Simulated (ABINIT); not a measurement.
# NbRh (P4/mmm) in ABINIT: notebook

The runs below take NbRh through relaxation of cell and atoms, single point, with PBEsol.

Everything below comes from runs of ABINIT 10.8.3 (patched build). Logs are shortened: lines on timing, memory, paths and dates and some standing lists are left out, and cuts for length are marked. The log counts tension as positive stress, the text compression.

### Step 1. The structure

The structure is tetragonal, space group P4/mmm (No. 123). The conventional cell has a = 2.842 Å, b = 2.842 Å, c = 3.809 Å, α = 90.00°, β = 90.00°, γ = 90.00°. Around Rh (site symmetry 4/mmm) lie 8 Nb at 2.77 Å and 4 Rh at 2.84 Å. Nb (site symmetry 4/mmm) has 8 Rh at 2.77 Å and 4 Nb at 2.84 Å as nearest neighbours.

### Step 2. Relaxation of cell and atoms, PBEsol

run.abi reads:

```
# Pseudopotentials
pp_dirpath "./"
pseudos "Rh.GGA_PBE-JTH.xml, Nb.GGA_PBE-JTH.xml"

# Structure
acell 3*1.0 Angstrom
rprim
     2.8420000000     0.0000000000     0.0000000000
     0.0000000000     2.8420000000     0.0000000000
     0.0000000000     0.0000000000     3.8090000000
ntypat 2
znucl 45 41
natom 2
typat 1 2
chkprim 0
chksymtnons 0
tolsym 1.0e-6
xred
            1/2            1/2            1/2
            0.0            0.0            0.0

# Plane-wave basis
ecut 16.0
pawecutdg 32.0
pawxcdev 0
ecutsm 0.5

# k points
kptopt 1
ngkpt 7 7 5
nshiftk 1
shiftk 0.0 0.0 0.0

# Exchange and correlation
ixc -116133

# Bands and occupations
nband 19
occopt 3
tsmear 0.05 eV

# SCF cycle
nstep 80
tolvrs 1.0e-10

# Output
iomode 3
prteig 0
prtebands 0
prtwf 0
prtden 0

# Relaxation
ionmov 2
optcell 2
ntime 50
tolmxf 2.0e-5
dilatmx 1.08
```

Potentials or basis: JTH PAW PBE v2.0.

The run is started by

```bash
abinit run.abi > log 2>&1
```

run.abo:

```text
.Version 10.8.3 of ABINIT
 Symmetries : space group P4/m m m (#123); Bravais tP (primitive tetrag.)
================================================================================
 Values of the parameters that define the memory need of the present run
     intxc =       0    ionmov =       2      iscf =      17    lmnmax =      18
     lnmax =       6     mgfft =      30  mpssoang =       3    mqgrid =    3001
     natom =       2  nloc_mem =       2    nspden =       1   nspinor =       1
    nsppol =       1      nsym =      16    n1xccc =       1    ntypat =       2
    occopt =       3   xclevel =       2
       mpw =         810          nfft =       17280          nkpt =          30
 PAW method is used; the additional fine FFT grid is defined by:
   mgfftf=        40    nfftf =     36000
================================================================================
================================================================================

--------------------------------------------------------------------------------
------------- Echo of variables that govern the present computation ------------
--------------------------------------------------------------------------------
 -outvars: echo values of preprocessed input variables --------
            acell      1.8897261259E+00  1.8897261259E+00  1.8897261259E+00 Bohr
              amu      1.02905500E+02  9.29063800E+01
          chkprim           0
      chksymtnons           0
          dilatmx      1.08000000E+00
             ecut      1.60000000E+01 Hartree
           ecutsm      5.00000000E-01 Hartree
           ionmov           2
              ixc     -116133
         kptrlatt        7    0    0      0    7    0      0    0    5
          kptrlen      3.59898341E+01
            natom           2
            nband          19
            ngfft          24      24      30
          ngfftdg          30      30      40
             nkpt          30
            nstep          80
             nsym          16
            ntime          50
           ntypat           2
           occopt           3
          optcell           2
        pawecutdg      3.20000000E+01 Hartree
         pawxcdev           0
           prtden           0
        prtebands           0
           prteig           0
            prtwf           0
            rprim      2.8420000000E+00  0.0000000000E+00  0.0000000000E+00
                       0.0000000000E+00  2.8420000000E+00  0.0000000000E+00
                       0.0000000000E+00  0.0000000000E+00  3.8090000000E+00
          spgroup         123
           tolmxf      2.00000000E-05
           tolsym      1.00000000E-06
           tolvrs      1.00000000E-10
           tsmear      1.83746611E-03 Hartree
            typat      1  2
           useylm           1
           xangst      1.4210000000E+00  1.4210000000E+00  1.9045000000E+00
                       0.0000000000E+00  0.0000000000E+00  0.0000000000E+00
            xcart      2.6853008249E+00  2.6853008249E+00  3.5989834068E+00
                       0.0000000000E+00  0.0000000000E+00  0.0000000000E+00
             xred      5.0000000000E-01  5.0000000000E-01  5.0000000000E-01
                       0.0000000000E+00  0.0000000000E+00  0.0000000000E+00
            znucl       45.00000   41.00000

================================================================================

 chkinp: Checking input parameters for consistency.

================================================================================
== DATASET  1 ==================================================================

--- !DatasetInfo
iteration_state: {dtset: 1, }
dimensions: {natom: 2, nkpt: 30, mband: 19, nsppol: 1, nspinor: 1, nspden: 1, mpw: 810, }
cutoff_energies: {ecut:  16.0, pawecutdg:  32.0, }
electrons: {nelect:   3.00000000E+01, charge:   0.00000000E+00, occopt:   3.00000000E+00, tsmear:   1.83746611E-03, }
meta: {optdriver: 0, ionmov: 2, optcell: 2, iscf: 17, paral_kgb: 0, }
...

 Real(R)+Recip(G) space primitive vectors, cartesian coordinates (Bohr,Bohr^-1):
 R(1)=  5.3706016  0.0000000  0.0000000  G(1)=  0.1861989  0.0000000  0.0000000
 R(2)=  0.0000000  5.3706016  0.0000000  G(2)=  0.0000000  0.1861989  0.0000000
 R(3)=  0.0000000  0.0000000  7.1979668  G(3)=  0.0000000  0.0000000  0.1389281
 Unit cell volume ucvol=  2.0761356E+02 bohr^3
 Angles (23,13,12)=  9.00000000E+01  9.00000000E+01  9.00000000E+01 degrees

 Coarse grid specifications (used for wave-functions):

 getcut: wavevector=  0.0000  0.0000  0.0000  ngfft=  24  24  30
         ecut(hartree)=     18.662   => boxcut(ratio)=   2.14320

 Fine grid specifications (used for densities):

 getcut: wavevector=  0.0000  0.0000  0.0000  ngfft=  30  30  40
         ecut(hartree)=     37.325   => boxcut(ratio)=   2.02063

--- Pseudopotential description ------------------------------------------------
- pspini: atom type   1  psp file is ./Rh.GGA_PBE-JTH.xml
 Pseudopotential format is: paw10
 basis_size (lnmax)=  6 (lmn_size= 18), orbitals=   0   0   1   1   2   2
 Spheres core radius: rc_sph= 2.21251062
 Shapefunction is SIN type: shapef(r)=[sin(pi*r/rshp)/(pi*r/rshp)]**2
 Radius for shape functions =  2.00372819
 Compensation charge density is not taken into account in XC energy/potential

- pspini: atom type   2  psp file is ./Nb.GGA_PBE-JTH.xml
 Pseudopotential format is: paw10
 basis_size (lnmax)=  6 (lmn_size= 18), orbitals=   0   0   1   1   2   2
 Spheres core radius: rc_sph= 2.22094190
 Shapefunction is BESSEL type: shapef(r,l)=aa(1,l)*jl(q(1,l)*r)+aa(2,l)*jl(q(2,l)*r)
 Radius for shape functions =  1.90969629
 Compensation charge density is not taken into account in XC energy/potential

   1.13035106E+03                                ecore*ucvol(ha*bohr**3)
--------------------------------------------------------------------------------

================================================================================

=== [ionmov= 2] Broyden-Fletcher-Goldfarb-Shanno method (forces)
================================================================================

--- Iteration: ( 1/50) Internal Cycle: (1/1)
--------------------------------------------------------------------------------

---SELF-CONSISTENT-FIELD CONVERGENCE--------------------------------------------
[... 583 lines left out ...]
 Difference of energy with previous step (new-old):
           Absolute (Ha)=-2.99451E-09
           Relative     =-1.77230E-11

 At Broyd/MD step   6, gradients are converged :
  max grad (force/stress) = 2.8980E-06 < tolmxf= 2.0000E-05 ha/bohr (free atoms)

================================================================================

 ----iterations are completed or convergence reached----

 Mean square residual over all n,k,spin=   56.010E-12; max=  31.791E-09
 reduced coordinates (array xred) for    2 atoms
       0.500000000000      0.500000000000      0.500000000000
       0.000000000000      0.000000000000      0.000000000000
 rms dE/dt=  0.0000E+00; max dE/dt=  0.0000E+00; dE/dt below (all hartree)
    1       0.000000000000      0.000000000000      0.000000000000
    2       0.000000000000      0.000000000000      0.000000000000

 cartesian coordinates (angstrom) at end:
    1      1.42763620934333     1.42763620934333     1.88603997800187
    2      0.00000000000000     0.00000000000000     0.00000000000000

 cartesian forces (hartree/bohr) at end:
    1     -0.00000000000000    -0.00000000000000    -0.00000000000000
    2     -0.00000000000000    -0.00000000000000    -0.00000000000000
 frms,max,avg= 0.0000000E+00 0.0000000E+00   0.000E+00  0.000E+00  0.000E+00 h/b

 cartesian forces (eV/Angstrom) at end:
    1     -0.00000000000000    -0.00000000000000    -0.00000000000000
    2     -0.00000000000000    -0.00000000000000    -0.00000000000000
 frms,max,avg= 0.0000000E+00 0.0000000E+00   0.000E+00  0.000E+00  0.000E+00 e/A
 length scales=  5.395682886176  5.395682886176  7.128198041873 bohr
              =  2.855272418687  2.855272418687  3.772079956004 angstroms
 Fermi (or HOMO) energy (hartree) =   0.57689   Average Vxc (hartree)=  -0.48288
 Eigenvalues (hartree) for nkpt=  30  k points:
 kpt#   1, nband= 19, wtk=  0.00408, kpt=  0.0000  0.0000  0.0000 (reduced coord)
  -2.30838   -1.43862   -1.13383   -1.12357   -1.12357   -0.56014   -0.54147   -0.54147
   0.31200    0.37007    0.38916    0.48865    0.48865    0.54410    0.54703    0.62072
   0.72763    0.72763    0.73470
      occupation numbers for kpt#   1
   2.00000    2.00000    2.00000    2.00000    2.00000    2.00000    2.00000    2.00000
   2.00000    2.00000    2.00000    2.00000    2.00000    2.00000    2.00000    0.00000
   0.00000    0.00000    0.00000
 prteigrs : prtvol=0 or 1, do not print more k-points.

--- !EnergyTerms
iteration_state     : {dtset: 1, itime: 6, icycle: 1, }
comment             : Components of total free energy in Hartree
kinetic             :  2.82665115652592E+01
hartree             :  2.93975992943643E+01
xc                  : -1.17082740091102E+01
Ewald energy        : -1.39559399575495E+02
psp_core            :  5.44679151375349E+00
local_psp           : -1.15780833986623E+02
PAW spherical_terms :  3.49764924698223E+01
internal            : -1.68961112728029E+02
'-kT*entropy'       : -5.08529790383799E-04
total_energy        : -1.68961621257819E+02
total_energy_eV     : -4.59767993679368E+03
...

--- !EnergyTermsDC
iteration_state     : {dtset: 1, itime: 6, icycle: 1, }
comment             : '"Double-counting" decomposition of free energy'
band_energy         : -1.10157367627682E+01
Ewald energy        : -1.39559399575495E+02
psp_core            :  5.44679151375349E+00
xc_dc               : -2.66074022923818E+01
PAW spherical_terms :  2.77463225616928E+00
internal            : -1.68961114860723E+02
'-kT*entropy'       : -5.08529790383799E-04
total_energy_dc     : -1.68961623390513E+02
total_energy_dc_eV  : -4.59767999482723E+03
...

--- !EnergyTermsWithPAWCore
iteration_state     : {dtset: 1, itime: 6, icycle: 1, }
comment             : 'Components of total free energy, including PAW core contributions'
Total energy        : -8.59996334334719E+03
Total energy DC     : -8.59996334547989E+03
Total energy (eV)   : -2.34016924237099E+05
Total energy DC (eV): -2.34016924295132E+05
...

 Cartesian components of stress tensor (hartree/bohr^3)
  sigma(1 1)=  2.62295625E-08  sigma(3 2)=  0.00000000E+00
  sigma(2 2)=  2.62295625E-08  sigma(3 1)=  0.00000000E+00
  sigma(3 3)= -2.89797853E-08  sigma(2 1)=  0.00000000E+00

-Cartesian components of stress tensor (GPa)         [Pressure= -2.3026E-04 GPa]
- sigma(1 1)=  7.71700372E-04  sigma(3 2)=  0.00000000E+00
- sigma(2 2)=  7.71700372E-04  sigma(3 1)=  0.00000000E+00
- sigma(3 3)= -8.52614719E-04  sigma(2 1)=  0.00000000E+00

== END DATASET(S) ==============================================================
================================================================================

 -outvars: echo values of variables after computation  --------
            acell      5.3956828862E+00  5.3956828862E+00  7.1281980419E+00 Bohr
           etotal     -1.6896162339E+02
            fcart     -0.0000000000E+00 -0.0000000000E+00 -0.0000000000E+00
                      -0.0000000000E+00 -0.0000000000E+00 -0.0000000000E+00
           strten      2.6229562508E-08  2.6229562508E-08 -2.8979785259E-08
                       0.0000000000E+00  0.0000000000E+00  0.0000000000E+00
           xangst      1.4276362093E+00  1.4276362093E+00  1.8860399780E+00
                       0.0000000000E+00  0.0000000000E+00  0.0000000000E+00
             xred      5.0000000000E-01  5.0000000000E-01  5.0000000000E-01
                       0.0000000000E+00  0.0000000000E+00  0.0000000000E+00
 Calculation completed.
```

It took 3 min on 1 thread of Intel Xeon Platinum 8259CL at 2.50GHz (Skylake/Cascade Lake), shared host; peak memory 0.11 GiB.

Results:

- Free energy: -4597.6800 eV
- Relaxed volume: 15.38 Å³/atom
- Relaxed cell: a = 2.855 Å, b = 2.855 Å, c = 3.772 Å, α = 90.00°, β = 90.00°, γ = 90.00°
- Space group after relaxing (to 0.05 Å): P4/mmm (No. 123)
- Energy gained by relaxing: 0.9 meV/atom
- Ionic steps: 6
- Pressure after relaxing: 0.0 GPa
- Band gap on the k mesh: none (metal or under the smearing width)

Step by step:
```tsv
step	energy change (eV)	largest force (eV/Å)	pressure (GPa)	volume (Å³)
1	0.0000	0.0000	-0.33	30.77
2	-0.0005	0.0000	-0.06	30.73
3	-0.0017	0.0000	0.61	30.67
4	-0.0018	0.0000	0.33	30.71
5	-0.0019	0.0000	-0.01	30.75
6	-0.0019	0.0000	0.00	30.75
```

Final structure:
```
CELL_PARAMETERS angstrom
2.85527 0.00000 0.00000
0.00000 2.85527 0.00000
0.00000 0.00000 3.77208
ATOMIC_POSITIONS crystal
Rh 0.50000 0.50000 0.50000
Nb 0.00000 0.00000 0.00000
```

Caveat: the PAW data sets were made with another functional, which shifts forces and pressure a little.

### Step 3. Single point, PBEsol (cell relaxed)

run.abi reads:

```
pp_dirpath "./"
pseudos "Rh.GGA_PBE-JTH.xml, Nb.GGA_PBE-JTH.xml"

acell 3*1.0 Angstrom
rprim
     2.8552724200     0.0000000000     0.0000000000
     0.0000000000     2.8552724200     0.0000000000
     0.0000000000     0.0000000000     3.7720799600
ntypat 2
znucl 45 41
natom 2
typat 1 2
xred
     0.5000000000     0.5000000000     0.5000000000
     0.0000000000     0.0000000000     0.0000000000
chkprim 0
chksymtnons 0
tolsym 1.0e-6

ecut 16.0
pawecutdg 32.0
pawxcdev 0

kptopt 1
ngkpt 7 7 5
nshiftk 1
shiftk 0.0 0.0 0.0

ixc -116133

nband 19
occopt 3
tsmear 0.00183747

nstep 100
tolvrs 1.0e-9

iomode 3
prtwf 0
prtden 0
prteig 0
prtebands 0
enunit 2
```

Potentials or basis: JTH PAW PBE v2.0.

The run is started by

```bash
abinit run.abi > log 2>&1
```

run.abo:

```text
.Version 10.8.3 of ABINIT
 Symmetries : space group P4/m m m (#123); Bravais tP (primitive tetrag.)
================================================================================
 Values of the parameters that define the memory need of the present run
     intxc =       0    ionmov =       0      iscf =      17    lmnmax =      18
     lnmax =       6     mgfft =      27  mpssoang =       3    mqgrid =    3001
     natom =       2  nloc_mem =       2    nspden =       1   nspinor =       1
    nsppol =       1      nsym =      16    n1xccc =       1    ntypat =       2
    occopt =       3   xclevel =       2
       mpw =         657          nfft =       10800          nkpt =          30
 PAW method is used; the additional fine FFT grid is defined by:
   mgfftf=        40    nfftf =     36000
================================================================================
================================================================================

--------------------------------------------------------------------------------
------------- Echo of variables that govern the present computation ------------
--------------------------------------------------------------------------------
 -outvars: echo values of preprocessed input variables --------
            acell      1.8897261259E+00  1.8897261259E+00  1.8897261259E+00 Bohr
              amu      1.02905500E+02  9.29063800E+01
          chkprim           0
      chksymtnons           0
             ecut      1.60000000E+01 Hartree
           enunit           2
              ixc     -116133
[... 221 lines left out ...]
PAW spherical_terms :  2.77461053599558E+00
internal            : -1.68961189937469E+02
'-kT*entropy'       : -5.08600754729337E-04
total_energy_dc     : -1.68961698538224E+02
total_energy_dc_eV  : -4.59768203970062E+03
...

--- !EnergyTermsWithPAWCore
iteration_state     : {dtset: 1, }
comment             : 'Components of total free energy, including PAW core contributions'
Total energy        : -8.59996341889049E+03
Total energy DC     : -8.59996342062760E+03
Total energy (eV)   : -2.34016926292736E+05
Total energy DC (eV): -2.34016926340006E+05
...

 Cartesian components of stress tensor (hartree/bohr^3)
  sigma(1 1)=  1.53868166E-05  sigma(3 2)=  0.00000000E+00
  sigma(2 2)=  1.53868166E-05  sigma(3 1)=  0.00000000E+00
  sigma(3 3)=  1.59560362E-05  sigma(2 1)=  0.00000000E+00

-Cartesian components of stress tensor (GPa)         [Pressure= -4.5828E-01 GPa]
- sigma(1 1)=  4.52695775E-01  sigma(3 2)=  0.00000000E+00
- sigma(2 2)=  4.52695775E-01  sigma(3 1)=  0.00000000E+00
- sigma(3 3)=  4.69442792E-01  sigma(2 1)=  0.00000000E+00

== END DATASET(S) ==============================================================
================================================================================

 -outvars: echo values of variables after computation  --------
            acell      1.8897261259E+00  1.8897261259E+00  1.8897261259E+00 Bohr
           etotal     -1.6896169854E+02
            fcart     -0.0000000000E+00 -0.0000000000E+00 -0.0000000000E+00
                      -0.0000000000E+00 -0.0000000000E+00 -0.0000000000E+00
            rprim      2.8552724200E+00  0.0000000000E+00  0.0000000000E+00
                       0.0000000000E+00  2.8552724200E+00  0.0000000000E+00
                       0.0000000000E+00  0.0000000000E+00  3.7720799600E+00
           strten      1.5386816636E-05  1.5386816636E-05  1.5956036186E-05
                       0.0000000000E+00  0.0000000000E+00  0.0000000000E+00
           xangst      1.4276362100E+00  1.4276362100E+00  1.8860399800E+00
                       0.0000000000E+00  0.0000000000E+00  0.0000000000E+00
             xred      5.0000000000E-01  5.0000000000E-01  5.0000000000E-01
                       0.0000000000E+00  0.0000000000E+00  0.0000000000E+00
 Calculation completed.
```

Wall time 40 s (1 thread of Intel Xeon Platinum 8259CL at 2.50GHz (Skylake/Cascade Lake), shared host); peak memory 0.1 GiB.

Results:

```yaml
Free_energy: -4597.6820 eV
Pressure: -0.5 GPa
Band_gap_on_the_k_mesh: none (metal or under the smearing width)
Valence_electrons_inside_the_program's_atomic_spheres: Rh 14.93; Nb 10.16
```

Caveat: the PAW data sets were made with another functional, which shifts forces and pressure a little.
